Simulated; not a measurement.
# Nb2C: what changed settings do

Aim: change settings of a sound input for Nb2C at random, sound and unsound, see how each run ends, and step back from each failure until it runs.

Method: DFT PBE, scalar-relativistic, plane waves, PAW for the reference; the trials change it, as their inputs show.

6 further runs of the same task are left out: 2 for a known fault of the program, 2 that didn't finish, 2 set aside as unsound or not needed.

### Step 1. The structure to begin with

Symmetry: P-3m1, No. 164, trigonal system. The conventional cell has a = 3.148 Å, b = 3.148 Å, c = 4.996 Å, α = 90.00°, β = 90.00°, γ = 120.00°. Around Nb (site symmetry 3m) lie 3 C at 2.21 Å. C (site symmetry -3m) is surrounded by 6 Nb at 2.21 Å.

Coordinates:

```
Nb C
1.0
     3.14837    0.00000    0.00000
    -1.57419    2.72657    0.00000
     0.00000    0.00000    4.99561
Nb C
2 1
Direct
  0.66667 0.33333 0.74865
  0.33333 0.66667 0.25135
  0.00000 0.00000 0.00000
```

Source of the structure: the Materials Project (structure only). It is taken as it stands there.

### Step 2. The reference input

Contents of input.yaml:

```yaml
crystal:
  lattice:
    - [3.1483736437, 0.0, 0.0]
    - [-1.5741868219, 2.7265715561, 0.0]
    - [0.0, 0.0, 4.9956079]
  atoms:
    - { symbol: Nb, position: [0.66666667, 0.33333333, 0.74864809] }
    - { symbol: Nb, position: [0.33333333, 0.66666667, 0.25135191] }
    - { symbol: C, position: [0.0, 0.0, 0.0] }
basis:
  ecutwfc: 420
kpoints:
  mp_grid: { grid: [9, 9, 6] }
hamiltonian:
  xc: pbe
scf:
  occupations: { method: gaussian, width: 0.1 }
output:
  forces: true
  stress: true
  eigenvalues: true
```

It was run beforehand and gave: -3119.0024 eV/atom at zero smearing, pressure -2.61 GPa, largest force 0.319 eV/Å, no gap on the mesh, in 6 SCF cycles and 3.8 s.

The inputs are trials, many of them unsound on purpose. Their numbers show the effect of the settings and aren't properties of the material. Energies are extrapolated to zero smearing. Many trials also carry a cap on SCF cycles, which stays when other changes are undone.

### Step 3. Trial 1

Contents of input.yaml:

```yaml
crystal:
  lattice:
    - [3.1483736437, 0.0, 0.0]
    - [-1.5741868219, 2.7265715561, 0.0]
    - [0.0, 0.0, 4.9956079]
  atoms:
    - { symbol: Nb, position: [0.6666666667, 0.3333333333, 0.74864809] }
    - { symbol: Nb, position: [0.3333333333, 0.6666666667, 0.25135191] }
    - { symbol: C, position: [0.0, 0.0, 0.0] }
basis:
  ecutwfc: 190
  xc_grid: 4
kpoints:
  mp_grid: { grid: [9, 9, 6] }
hamiltonian:
  xc: mbj
scf:
  occupations: { method: cold }
  max_iter: 80
  convergence: { dr2_threshold: "1e-11 eV" }
output:
  forces: true
  stress: true
  eigenvalues: true
```

Run with:

```bash
$ dft run input.yaml --threads 1 --pin off --max-ram 1331MiB --backend cpu --events-out ev --progress --plain --runs-dir out
```

The log of the run:

```text
Error: YAML parse error: error: line 16 column 7: hamiltonian.xc: unknown variant `mbj`, expected one of `lda`, `lda-pw`, `pw92`, `pbe`, `pbesol`, `rpbe`, `revpbe`, `blyp`, `pbe0`, `revpbe0`, `b3lyp`, `b3lyp5`, `hse06`, `wpbeh`, `hiss`, `lc_wpbe`, `cam_b3lyp`, `hf`, `r2scan`, `r2scanh`, `r2scan0`, `r2scan50`
  --> <input>:16:7
   |
14 |   mp_grid: { grid: [9, 9, 6] }
15 | hamiltonian:
16 |   xc: mbj
   |       ^ hamiltonian.xc: unknown variant `mbj`, expected one of `lda`, `lda-pw`, `pw92`, `pbe`, `pbesol`, `rpbe`, `revpbe`, `blyp`, `pbe0`, `revpbe0`, `b3lyp`, `b3lyp5`, `hse06`, `wpbeh`, `hiss`, `lc_wpbe`, `cam_b3lyp`, `hf`, `r2scan`, `r2scanh`, `r2scan0`, `r2scan50`
17 | scf:
18 |   occupations: { method: cold }
   |
```

Run time: 0.01 s. Hardware: 1 thread, shared host; peak memory 0.05 GiB.

The program refuses the input.

### Step 4. Trial 1, with the functional set back

Changes to input.yaml since step 3:

```diff
@@ -15,3 +15,3 @@
 hamiltonian:
-  xc: mbj
+  xc: pbe
 scf:
```

Run with:

```bash
$ dft run input.yaml --threads 1 --pin off --max-ram 1331MiB --backend cpu --events-out ev --progress --plain --runs-dir out
```

The log of the run (excerpt; [...] marks lines left out):

```text
Warning: basis.ecutwfc = 190 eV is below the records' recommended 420 eV, and the density's cutoff is lower with it unless basis.ecutrho_ratio is high enough to keep the records' density cutoff: compare with a run at a higher cutoff
Warning: RAYON_NUM_THREADS=1 ignored (pool sized by the plan → 1); use --threads N
[...]
Pseudopotentials: kind: paw
Pseudopotential: Nb, paw, valence charge 13, recommended cutoff 420 eV (normal), Nb.paw
Pseudopotential: C, paw, valence charge 4, recommended cutoff 420 eV (normal), C.paw
Functional definition: PBE
[...]
Crystal: 3 atoms, lattice volume = 42.884 Å³
Basis set: ecut = 190 eV, 263 PW (Γ), exchange–correlation on 60×60×96 points (64 copies of the dense FFT grid, shifted against one another)
Bands: 19, of which v1, the nominal top of the filled ones, is band 15 counted from 1 (14 counted from 0)
Symmetry: 12 space group operations
Space group: P-3m1 (ITA 164), of the structure as read, at distance tolerance 3.5e-5 Å
k-points: 62 of 486
[...]
Free energy (F): -9349.179174 eV
[...]
E sigma→0 (E₀):  -9349.180289 eV
Entropy (-TS):   0.003347 eV (1.116 meV/atom)
Fermi energy:    16.898247 eV
Step filling:    the computed levels leave a gap of 0.0619 eV = 0.6 smearing widths at the electron count; against every level under it full and every level over it empty, smearing changes F+E_penalty+E_count by +1.973 meV and its σ→0 estimate by +0.857 meV
[...]
--- Forces (eV/Å), atoms counted from 1 ---
  atom   1  Nb     0.00000000    -0.00000000     0.62042857
  atom   2  Nb    -0.00000000     0.00000000    -0.62042857
  atom   3  C      0.00000000     0.00000000     0.00000000
[...]
--- Stress (GPa, compression-positive) ---
        2.620651      -0.000000      -0.000000
       -0.000000       2.620651      -0.000000
       -0.000000      -0.000000       2.095532
  P = ⅓ Tr σ = 2.4456 GPa (24.456 kbar)
--- Band table (eV; the first three rows and the last of 62) ---
  k-point 0: bands = ["-38.9992", "-38.8749", "-15.0073", "-14.4040", "-14.4040", "-14.1171", "-14.1148", "-14.1148", "4.9603", "11.2300", "13.5853", "13.5853", "14.9522", "16.7321", "17.3083", "17.3083", "17.8360", "17.8360", "18.7726"]
[...]
```

Wall time 1.9 s (1 thread of an Arm CPU, shared host); peak memory 0.28 GiB.

The run converges in 9 SCF iterations on 62 irreducible k-points: energy 2.61 eV per atom above the reference, pressure 2.45 GPa, largest force 0.620 eV/Å, no gap on the mesh. It warns that the cutoff lies under the recommended one.

### Step 5. Trial 2

Contents of input.yaml:

```yaml
crystal:
  lattice:
    - [3.1483736437, 0.0, 0.0]
    - [-1.5741868219, 2.7265715561, 0.0]
    - [0.0, 0.0, 4.9956079]
  atoms:
    - { symbol: Nb, position: [0.6666666667, 0.3333333333, 0.74864809] }
    - { symbol: Nb, position: [0.3333333333, 0.6666666667, 0.25135191] }
    - { symbol: C, position: [0.0, 0.0, 0.0] }
basis:
  ecutwfc: 420
kpoints:
  mp_grid: { grid: [9, 9, 6] }
hamiltonian:
  xc: revpbe
  dispersion: d3bj
scf:
  occupations: { method: gaussian, width: 0.1 }
  self_checks: high
output:
  forces: true
  stress: true
  eigenvalues: true
```

Run with:

```bash
$ dft run input.yaml --threads 1 --pin off --max-ram 1331MiB --backend cpu --events-out ev --progress --plain --runs-dir out
```

The log of the run (excerpt; [...] marks lines left out):

```text
[...]
SCF converged after 6 iterations
Free energy (F): -9370.759768 eV
[...]
E sigma→0 (E₀):  -9370.756166 eV
Entropy (-TS):   -0.007204 eV (-2.401 meV/atom)
Fermi energy:    16.819438 eV
[...]
--- Forces (eV/Å), atoms counted from 1 ---
  atom   1  Nb     0.00000000     0.00000000     0.23388196
  atom   2  Nb    -0.00000000     0.00000000    -0.23388196
  atom   3  C      0.00000000     0.00000000     0.00000000
[...]
--- Stress (GPa, compression-positive) ---
      -12.009500      -0.000000      -0.000000
       -0.000000     -12.009500      -0.000000
       -0.000000      -0.000000     -12.428199
  P = ⅓ Tr σ = -12.1491 GPa (-121.491 kbar)
--- Band table (eV; the first three rows and the last of 62) ---
  k-point 0: bands = ["-38.1087", "-37.9761", "-14.6117", "-13.8844", "-13.8844", "-13.7715", "-13.7715", "-13.6937", "5.1875", "11.1850", "13.5604", "13.5604", "14.8829", "16.7771", "17.1769", "17.1769", "17.6468", "17.6468", "18.7942"]
[...]
```

It took 4.4 s on 1 thread of an Arm CPU, shared host; peak memory 0.32 GiB.

The run converges in 6 SCF iterations on 62 irreducible k-points: pressure -12.15 GPa, largest force 0.234 eV/Å, no gap on the mesh. Forces of this functional on these PAW sets can be off by 10 %.

### Step 6. Trial 3

Contents of input.yaml:

```yaml
crystal:
  lattice:
    - [3.0147486317, 0.0, 0.0]
    - [-1.5073743159, 2.6108489011, 0.0]
    - [0.0, 0.0, 4.7835815521]
  atoms:
    - { symbol: Nb, position: [0.6666666667, 0.3333333333, 0.74864809] }
    - { symbol: Nb, position: [0.3333333333, 0.6666666667, 0.25135191] }
    - { symbol: C, position: [0.0, 0.0, 0.0] }
basis:
  ecutwfc: 550
kpoints:
  mp_grid: { grid: [3, 3, 1] }
hamiltonian:
  xc: pbe
scf:
  occupations: { method: gaussian, width: 0.1 }
  max_iter: 3
  convergence: { accept_max_iter: true }
output:
  forces: true
  stress: true
  eigenvalues: true
```

Run with:

```bash
$ dft run input.yaml --threads 1 --pin off --max-ram 1331MiB --backend cpu --events-out ev --progress --plain --runs-dir out
```

The log of the run:

```text
Warning: output.stress: scf.convergence.accept_max_iter lets an SCF close with its threshold on dr2 unmet. What such a close leaves in the stress no threshold then bounds, and a free energy that looks settled does not show it. To mend it, remove scf.convergence.accept_max_iter
settings of this run that can trade accuracy for cost: scf.convergence.accept_max_iter: true. Do not mix this run's numbers with those of runs without the same settings; the input reference describes each key
Warning: RAYON_NUM_THREADS=1 ignored (pool sized by the plan → 1); use --threads N
Engine: dft, aarch64-unknown-linux-gnu
Pseudopotentials: kind: paw
Pseudopotential: Nb, paw, valence charge 13, recommended cutoff 420 eV (normal), Nb.paw
Pseudopotential: C, paw, valence charge 4, recommended cutoff 420 eV (normal), C.paw
Functional definition: PBE
  parameter kappa = 0.804
  parameter beta = 0.06672455060314922
  exchange = pbe_x(kappa = kappa, mu = beta*pi^2/3)
  correlation = pbe_c(beta = beta)
Crystal: 3 atoms, lattice volume = 37.652 Å³
Basis set: ecut = 550 eV, 1087 PW (Γ), exchange–correlation on 48×48×80 points (8 copies of the dense FFT grid, shifted against one another)
Bands: 19, of which v1, the nominal top of the filled ones, is band 15 counted from 1 (14 counted from 0)
Symmetry: 12 space group operations
Space group: P-3m1 (ITA 164), of the structure as read, at distance tolerance 3.4e-5 Å
k-points: 3 of 9
Non-local potential: Nb, projectors of the file, l = 0: 3, l = 1: 2, l = 2: 2, l = 3: 1
Non-local potential: C, projectors of the file, l = 0: 2, l = 1: 2, l = 2: 1
PAW form: soft (Blöchl's): semilocal exchange-correlation on the pseudo side does not see the compensation charge
PAW one-centre angular grid: Nb, 590 points (default); XC on 64 Gauss nodes
PAW one-centre angular grid: C, 110 points (default); XC on 64 Gauss nodes
Initial density: superposition of atomic densities (neutral atoms: chi_scale 0, normalization atom), corrected by the library's trained network
Initial wavefunctions: pseudopotential atomic-orbital guess
Functional: x = pbe(κ = 0.804, μ = 0.2195149727645171), c = pbe(β = 0.06672455060314922)
SCF iter   1: F=—  HF=-9357.163483 eV  |F-HF|=—  |Δ(HF+E_count)|=         —  Δρ=1.61e-2  dr2=9.74e-2  ethr=1.77e-3  ⟨swp⟩=3.7  Hψ=562  notcnv=0
preconditioner: auto → none  [metal: Δε(μ)=0.000 eV  Ē_g=7.077 eV  σ=0.100 eV  W_gap=0.00  n_scr=8 (ndim 8)  ℏωp=22.6 eV  f_vac=0.000  D(μ)=2.51/eV (n_scr^D=22)  sad-step TF]
SCF iter   2: F=—  HF=-9357.141754 eV  |F-HF|=—  |Δ(HF+E_count)|=   2.17e-2  Δρ=9.37e-3  dr2=3.98e-2  ethr=3.25e-4  ⟨swp⟩=3.7  Hψ=340  notcnv=0
SCF iter   3: F=-9357.119702 eV  HF=-9357.131696 eV  |F-HF|=1.20e-2  |Δ(HF+E_count)|=   1.01e-2  Δρ=3.02e-3  dr2=1.30e-2  ethr=1.33e-4  ⟨swp⟩=3.0  Hψ=385  notcnv=0
stopped at the declared iteration budget: scf.max_iter = 3 spent with dr2 = 1.3e-2 eV against the standard gate 1.0e-7 eV (scf.convergence.accept_max_iter; the run is reported unconverged — every observable carries the unconverged density's error)
SCF 1 stopped at its iteration budget after 3 iterations (unconverged): F = -9357.119702 eV  dr2 = 1.30e-2
SCF stopped at the declared iteration budget after 3 iterations (unconverged)
Free energy (F): -9357.119702 eV
Harris-Foulkes:  -9357.131696 eV  (|F-HF|=1.20e-2)
Internal energy: -9357.107164 eV  (E = F + TS)
E sigma→0 (E₀):  -9357.113433 eV
Entropy (-TS):   -0.012538 eV (-4.179 meV/atom)
Fermi energy:    19.722283 eV
--- Per-component energies (eV) ---
  E_band       = -63.032630
  E_kinetic    = 892.504373
  E_local      = -1369.004983  (includes V_loc(G=0)·N_el)
  E_nonlocal   = 263.494212
  E_hartree    = 432.913974
  E_xc         = -405.349627
  E_vxc        = -493.739189  (∫ρ·V_xc dr)
  E_paw        = -6245.349481  (= ΣΔE_a)
  E_vpaw       = -220.964090  (= ΣTr[D̂ρ^β])
  E_aug_tail   = 0.000006  (compensation charges beyond the density's cutoff)
  E_ewald      = -2926.315639
  E_smearing   = -0.012538  (= −TS)
  E_closure    = -0.000000  (closes the sum)
  Σ components = -9357.119702   (vs F -9357.119702, Δ=0.00e0)
--- Forces (eV/Å), atoms counted from 1 ---
  atom   1  Nb     0.00000000    -0.00000000     0.61773140
  atom   2  Nb    -0.00000000     0.00000000    -0.61773140
  atom   3  C      0.00000000     0.00000000     0.00000000
  max |Σ_I F_I| component: 3.70e-17 eV/Å
--- Stress (GPa, compression-positive) ---
       39.221659      -0.000000       0.000000
       -0.000000      39.221659      -0.000000
        0.000000      -0.000000      28.433378
  P = ⅓ Tr σ = 35.6256 GPa (356.256 kbar)
--- Band table (eV) ---
  k-point 0: bands = ["-35.2405", "-35.0086", "-12.0074", "-10.9360", "-10.9360", "-10.7701", "-10.7701", "-10.5791", "7.4348", "13.1065", "15.5916", "15.5916", "17.9125", "19.3033", "19.7223", "19.7223", "20.3598", "20.3598", "21.6871"]
  k-point 1: bands = ["-35.0979", "-34.9632", "-11.7262", "-11.5870", "-11.4371", "-11.1778", "-10.8533", "-10.7673", "8.3386", "13.5058", "14.9904", "15.4888", "16.2494", "17.9553", "19.1931", "21.1223", "21.9419", "22.4409", "23.5326"]
  k-point 2: bands = ["-34.9829", "-34.9829", "-11.8044", "-11.4905", "-11.4905", "-11.3042", "-11.1160", "-11.1160", "8.4648", "14.5570", "14.5570", "15.7244", "17.0158", "17.8014", "17.8014", "22.5407", "22.5407", "22.9534", "23.4946"]
settings of this run that can trade accuracy for cost: scf.convergence.accept_max_iter: true. Do not mix this run's numbers with those of runs without the same settings; the input reference describes each key
```

Run time: 0.84 s. Hardware: 1 thread of an Arm CPU, shared host; peak memory 0.25 GiB.

The run stops unconverged after 3 SCF iterations (the limit was accepted, so it prints numbers of an unconverged density).

[end of part 1 of 2]
